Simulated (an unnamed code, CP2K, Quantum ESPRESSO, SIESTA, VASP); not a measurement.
## One calculation of TiO2, 11 ways

```
Ti O
1.0
     4.59984    0.00000    0.00000
     0.00000    4.59984    0.00000
     0.00000    0.00000    2.95921
Ti O
2 4
Cartesian
  0.0000 0.0000 1.4796
  2.2999 2.2999 0.0000
  1.3998 1.3998 1.4796
  0.9001 3.6997 0.0000
  3.6997 0.9001 0.0000
  3.2000 3.2000 1.4796
```

The cell is a database's computed one, not the measured one.

Alike in all runs: task band structure; functional PBE; k mesh 6 × 6 × 9; occupations fermi-dirac, width 0.05 eV; no spin polarisation; no spin-orbit coupling. Pressure is positive in compression and, in plane waves, holds the error of the finite cutoff, which the unnamed code's Pulay term estimates and takes out. Gaps are the smaller of the mesh's and the band path's.

```tsv
program and potentials	plane-wave cutoff (eV)	notes	band gap (eV)	pressure (GPa)	largest force (eV/Å)
unnamed code, all-electron LAPW, scalar-relativistic	-	-	1.86	4.24	0.004
SIESTA, files PseudoDojo sr-pbe-0.4.1-standard, TZDP (energy shift 0.003 Ry; two zetas on semicore shells)	-	atomic basis; 8 valence electrons an atom on average	1.81	6.45	0.037
CP2K, POTENTIAL_UZH Ti GTH-PBE-q12, O GTH-PBE-q6; TZVP-MOLOPT-PBE-GTH basis	-	atomic basis; 8 valence electrons an atom on average	1.80	5.22	0.062
unnamed code, unnamed-code PAW (files of its older set among them)	930	8 valence electrons an atom on average	1.86	4.26	0.004
Quantum ESPRESSO, PseudoDojo 0.4.1 SR PBE standard	1143	8 valence electrons an atom on average	1.88	3.62	0.019
VASP, PBE PAW files O_GW, Ti_sv_GW, 600 eV	600	8 valence electrons an atom on average	1.86	3.18	0.005
VASP, PBE PAW files O, Ti, 500 eV	500	5.33 valence electrons an atom on average	1.70	7.02	0.101
unnamed code, PseudoDojo stringent (PBE files)	1252	8 valence electrons an atom on average	1.88	3.87	0.014
VASP, PBE PAW files O_GW, Ti_sv_GW, 550 eV	550	8 valence electrons an atom on average	1.86	3.20	0.006
VASP, PBE PAW files O, Ti_sv, release 54, 520 eV	520	8 valence electrons an atom on average	1.84	4.95	0.021
Quantum ESPRESSO, SSSP 1.3 efficiency PBE	748	8 valence electrons an atom on average	1.86	3.92	0.005
```

Force on atom 3 (O), eV/Å:

```tsv
program and potentials	x	y	z
SIESTA, files PseudoDojo sr-pbe-0.4.1-standard, TZDP (energy shift 0.003 Ry; two zetas on semicore shells)	-0.026	-0.026	0.000
CP2K, POTENTIAL_UZH Ti GTH-PBE-q12, O GTH-PBE-q6; TZVP-MOLOPT-PBE-GTH basis	0.037	0.037	0.000
VASP, PBE PAW files O, Ti, 500 eV	-0.071	-0.071	0.000
VASP, PBE PAW files O, Ti_sv, release 54, 520 eV	-0.015	-0.015	0.000
```

The band gap spans 1.70 (VASP, PBE PAW files O, Ti, 500 eV) to 1.88 eV (Quantum ESPRESSO, PseudoDojo 0.4.1 SR PBE standard), with all-electron results at 1.86. The pressure spans 3.18 (VASP, PBE PAW files O_GW, Ti_sv_GW, 600 eV) to 7.02 GPa (VASP, PBE PAW files O, Ti, 500 eV), with all-electron results at 4.24. Rows in atomic bases carry the error of their basis and grid, which can be large.

Differences between rows come from potentials, basis sets and numerical settings, since the functional is the same but for its coding. Runs on potential files found faulty are left out.

Every row gives a gap between mainly O 2p valence states and Ti 3d conduction states that is well below the measured gap of rutile. Since the all-electron result shares this shortfall, it belongs to the semilocal functional, whose Kohn-Sham gap lacks the derivative discontinuity, and not to the potentials.

The clearest outlier is the run with 5.33 valence electrons an atom, which has the smallest gap, the highest pressure and the largest force. Its titanium 3s and 3p shells are frozen, although they occupy much the same region as 3d and overlap with the oxygen neighbours. Treating them as valence with the same oxygen file brings all three values closer to the all-electron ones, so the missing semicore response is the probable cause. The force on oxygen in CP2K points the opposite way, which suggests a different source of error there.

The pressure is positive in every row, so PBE would expand this cell. The gaps therefore describe a lattice somewhat compressed relative to PBE's own equilibrium.

Wall time of the runs with 6 atoms in the input: PBE band structure in the unnamed code (3 runs), 7.8 to 47 s each on 2 to 4 threads. They ran on various AMD EPYC, Arm Neoverse and Intel Xeon processors. The times give a sense of scale. The hosts were shared, and the unnamed code was a development build. The version of Quantum ESPRESSO was 7.5.
